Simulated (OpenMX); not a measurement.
# Hf (Fm-3m) in OpenMX: equation of state, part 2 of 2

OpenMX 3.8.5. Earlier steps stand in the parts before.

## 7. Single point, PBE, 23.20 Å³/atom (volume scaled by 1.06)

Contents of Hf.dat:

```
System.CurrrentDirectory             ./
System.Name                          Hf
DATA.PATH                            ./DFT_DATA13
level.of.stdout                      1
level.of.fileout                     0
Species.Number                       1
<Definition.of.Atomic.Species
  Hf  Hf7.0-s3p2d2f1         Hf_PBE13
Definition.of.Atomic.Species>

Atoms.Number                         1
Atoms.SpeciesAndCoordinates.Unit     FRAC
<Atoms.SpeciesAndCoordinates
    1  Hf    0.0000000000    0.0000000000    0.0000000000   6.000  6.000
Atoms.SpeciesAndCoordinates>

Atoms.UnitVectors.Unit               Ang
<Atoms.UnitVectors
     0.0000000000    2.2635404658    2.2635404658
     2.2635404658    0.0000000000    2.2635404658
     2.2635404658    2.2635404658    0.0000000000
Atoms.UnitVectors>

scf.XcType                           GGA-PBE
scf.SpinPolarization                 off
scf.ElectronicTemperature            580.226
scf.maxIter                          100
scf.EigenvalueSolver                 band
scf.Kgrid                            11 11 11
scf.Mixing.Type                      rmm-diisk
scf.Init.Mixing.Weight               0.05
scf.Min.Mixing.Weight                0.001
scf.Max.Mixing.Weight                0.3
scf.Mixing.History                   25
scf.Mixing.StartPulay                8
scf.criterion                        1.0e-8
MD.Type                              nomd
scf.Ngrid                            28 28 28
scf.energycutoff                     350.0
```

Potentials or basis: OpenMX 2013 PBE set, Hf7.0-s3p2d2f1, fixed grid of 28 × 28 × 28 points.

On the command line:

```bash
$ openmx Hf.dat -nt 1 > Hf.std
```

Hf.out:

```text
Required cutoff energy (Ryd) for 3D-grids = 317.1779
      Used cutoff energy (Ryd) for 3D-grids = 317.1779, 317.1779, 317.1779
  Num. of grids of a-, b-, and c-axes = 28, 28, 28

  Num.Grid1.    28
  Num.Grid2.    28
  Num.Grid3.    28

  Cell_Volume =    156.527731644063 (Bohr^3)
  GridVol     =      0.007130454248 (Bohr^3)
  Cell vectors (bohr) of the grid cell (gtv)
    gtv_a =  0.000000000000,  0.152766830158,  0.152766830158
    gtv_b =  0.152766830158,  0.000000000000,  0.152766830158
    gtv_c =  0.152766830158,  0.152766830158,  0.000000000000
    |gtv_a| =  0.216044923090
    |gtv_b| =  0.216044923090
    |gtv_c| =  0.216044923090

***********************************************************

***********************************************************
                  SCF history at MD= 1
***********************************************************

   SCF=   1  NormRD=  1.000000000000  Uele= -13.459531195428
   SCF=   2  NormRD=  0.288527149214  Uele= -13.478502236106
   SCF=   3  NormRD=  0.270093683893  Uele= -13.496411346259
   SCF=   4  NormRD=  0.176131553396  Uele= -13.587667146616
   SCF=   5  NormRD=  0.116791829517  Uele= -13.642272540009
   SCF=   6  NormRD=  0.078716083863  Uele= -13.674892675675
   SCF=   7  NormRD=  0.053816775008  Uele= -13.694371986466
   SCF=   8  NormRD=  0.037220178719  Uele= -13.706010438452
   SCF=   9  NormRD=  0.002360903198  Uele= -13.724408625953
   SCF=  10  NormRD=  0.000035251954  Uele= -13.723503388198
   SCF=  11  NormRD=  0.000004894819  Uele= -13.723515594922
   SCF=  12  NormRD=  0.000000771874  Uele= -13.723511965511
   SCF=  13  NormRD=  0.000000149336  Uele= -13.723511391486
   SCF=  14  NormRD=  0.000000037606  Uele= -13.723511319974
   SCF=  15  NormRD=  0.000000001922  Uele= -13.723511289862
   SCF=  16  NormRD=  0.000000000009  Uele= -13.723511288213

***********************************************************
        Total energy (Hartree) at MD = 1
***********************************************************

  Uele.        -13.723511288213

  Ukin.         14.849885703472
  UH0.        -594.936245599053
[... 101 lines left out ...]
   12    0.40237576982536   0.40237576982536
   13    0.40304387563071   0.40304387563071
   14    0.40304391809044   0.40304391809044
   [... 12 higher levels ...]

***********************************************************
                   Mulliken populations
***********************************************************

  Total spin moment (muB)   0.000000000

                    Up spin      Down spin     Sum           Diff
      1   Hf      6.000000000  6.000000000  12.000000000   0.000000000

 Sum of MulP: up   =     6.00000 down          =     6.00000
              total=    12.00000 ideal(neutral)=    12.00000

  Decomposed Mulliken populations

    1   Hf          Up spin      Down spin     Sum           Diff
            multiple
  s           0    1.000627756  1.000627756   2.001255512   0.000000000
   sum over m      1.000627756  1.000627756   2.001255512   0.000000000
  s           1    0.397529314  0.397529314   0.795058627   0.000000000
   sum over m      0.397529314  0.397529314   0.795058627   0.000000000
  s           2    0.004079570  0.004079570   0.008159139   0.000000000
   sum over m      0.004079570  0.004079570   0.008159139   0.000000000
   sum over m+mul  1.402236639  1.402236639   2.804473278   0.000000000
  px          0    0.996979388  0.996979388   1.993958776   0.000000000
  py          0    0.996979384  0.996979384   1.993958769   0.000000000
  pz          0    0.996979373  0.996979373   1.993958745   0.000000000
   sum over m      2.990938145  2.990938145   5.981876290   0.000000000
  px          1    0.116120468  0.116120468   0.232240935   0.000000000
  py          1    0.116120330  0.116120330   0.232240660   0.000000000
  pz          1    0.116120205  0.116120205   0.232240411   0.000000000
   sum over m      0.348361003  0.348361003   0.696722006   0.000000000
   sum over m+mul  3.339299148  3.339299148   6.678598296   0.000000000
  d3z^2-r^2   0    0.208703660  0.208703660   0.417407319   0.000000000
  dx^2-y^2    0    0.208704219  0.208704219   0.417408438   0.000000000
  dxy         0    0.271327369  0.271327369   0.542654737   0.000000000
  dxz         0    0.271326823  0.271326823   0.542653645   0.000000000
  dyz         0    0.271328291  0.271328291   0.542656582   0.000000000
   sum over m      1.231390361  1.231390361   2.462780722   0.000000000
  d3z^2-r^2   1   -0.011550683 -0.011550683  -0.023101366   0.000000000
  dx^2-y^2    1   -0.011550693 -0.011550693  -0.023101386   0.000000000
  dxy         1   -0.009960203 -0.009960203  -0.019920407   0.000000000
  dxz         1   -0.009960214 -0.009960214  -0.019920428   0.000000000
  dyz         1   -0.009960222 -0.009960222  -0.019920444   0.000000000
   sum over m     -0.052982016 -0.052982016  -0.105964031   0.000000000
   sum over m+mul  1.178408345  1.178408345   2.356816691   0.000000000
  f5z^2-3r^2  0    0.013695050  0.013695050   0.027390100   0.000000000
  f5xz^2-xr^2 0    0.007934418  0.007934418   0.015868836   0.000000000
  f5yz^2-yr^2 0    0.007934418  0.007934418   0.015868836   0.000000000
  fzx^2-zy^2  0    0.004478004  0.004478004   0.008956008   0.000000000
  fxyz        0    0.025536604  0.025536604   0.051073208   0.000000000
  fx^3-3*xy^2 0    0.010238681  0.010238681   0.020477363   0.000000000
  f3yx^2-y^3  0    0.010238692  0.010238692   0.020477385   0.000000000
   sum over m      0.080055868  0.080055868   0.160111735   0.000000000
   sum over m+mul  0.080055868  0.080055868   0.160111735   0.000000000

***********************************************************
       xyz-coordinates (Ang) and forces (Hartree/Bohr)
***********************************************************

<coordinates.forces
  1
    1    Hf     0.00000   0.00000   0.00000   0.000000000000 -0.000000000000  0.000000000000
coordinates.forces>

***********************************************************
       Fractional coordinates of the final structure
***********************************************************

     1     Hf     0.00000000000000   0.00000000000000   0.00000000000000
```

Hf.std:

```text
*******************************************************
 Welcome to OpenMX   Ver. 3.8.5
 Copyright (C), 2002-2014, T. Ozaki
 OpenMX comes with ABSOLUTELY NO WARRANTY.
 This is free software, and you are welcome to
 redistribute it under the constitution of the GNU-GPL.
*******************************************************
[... 190 lines left out ...]
  Uzs   =       0.000000000000
  Uzo   =       0.000000000000
  Uef   =       0.000000000000
  UvdW  =       0.000000000000
  Utot  =     -53.773071930366

*******************************************************
             MD or geometry opt. at MD = 1
*******************************************************

outputting data on grids to files...

The calculation was normally finished.
```

Results:

| Property | Result |
| --- | --- |
| Free energy | -1463.2505 eV |
| Band gap on the k mesh | none (metal or under the smearing width) |

Caveat: the basis of atomic orbitals isn't converged, which shifts pressures, moduli and gaps.

## 8. Equation of state, PBE

Potentials or basis: OpenMX 2013 PBE set, Hf7.0-s3p2d2f1, fixed grid of 28 × 28 × 28 points.

No new run: the results of the series are fitted here.

Results:

```
Equilibrium volume                      : 22.42 Å³/atom
Bulk modulus                            : 103 GPa
Pressure derivative of the bulk modulus : 4.1
```

Energy against volume, from the lowest point:
```tsv
volume (Å³/atom)	energy (meV/atom)
20.569	56.60
21.007	31.68
21.444	14.52
21.882	3.99
22.320	0.00
22.757	1.37
23.195	8.02
```

Caveat: volumes in these bases differ from converged ones by about 1 %, for some elements by several; the basis of atomic orbitals isn't converged, which shifts pressures, moduli and gaps. PBE usually gives volumes a little too large and moduli too small.
